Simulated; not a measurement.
**BaAlSn: strain energy, fitted**

BaAlSn, P-6m2, a = 4.679 Å, c = 5.177 Å. The structure is a Materials Project entry; whether it is the stable form wasn't checked. The program: PBE, PAW, 420 eV, Γ-centred 12×12×8 mesh on 3 atoms, Gaussian smearing 0.10 eV; no spin polarisation. Series: biaxial strain in the a-b plane, c and atoms relaxed; x is the strain in per cent. y is the free energy over the unstrained cell, V0 = 32.715 Å³/atom.

```
x (%) y (meV/atom)
 -4.5         49.12
 -3.0         20.49
 -1.5             ?
  0.0          0.00
  1.5          4.27
  3.0         16.50
  4.5         34.89
```

**Question.** Fit y = c2 x² + c3 x³ to the other rows, turn c2 into a modulus, and predict the missing energy.

**Answer.** Least squares on the rows shown. y = 2.0708 x² − 0.077765 x³. In eV per unit strain² c2 is 20.71; M is the biaxial modulus (E = M V0 ε²): 20.71 × 160.2 / (32.715) = 101 GPa. At x = -1.5 the fit asked for gives 4.92 meV/atom. The run gave 4.84 meV/atom, so the fit is 0.08 meV/atom too high, within the rms miss on the fitted rows (0.13 meV/atom).

Wall times with 3 atoms in the input, where recorded: PBE single point, 20 s; PBE cell relaxation (6 runs), 46 to 68 s each. They ran on one thread (processor not recorded). The times give a sense of scale, and aren't a controlled comparison. The program was a development build.
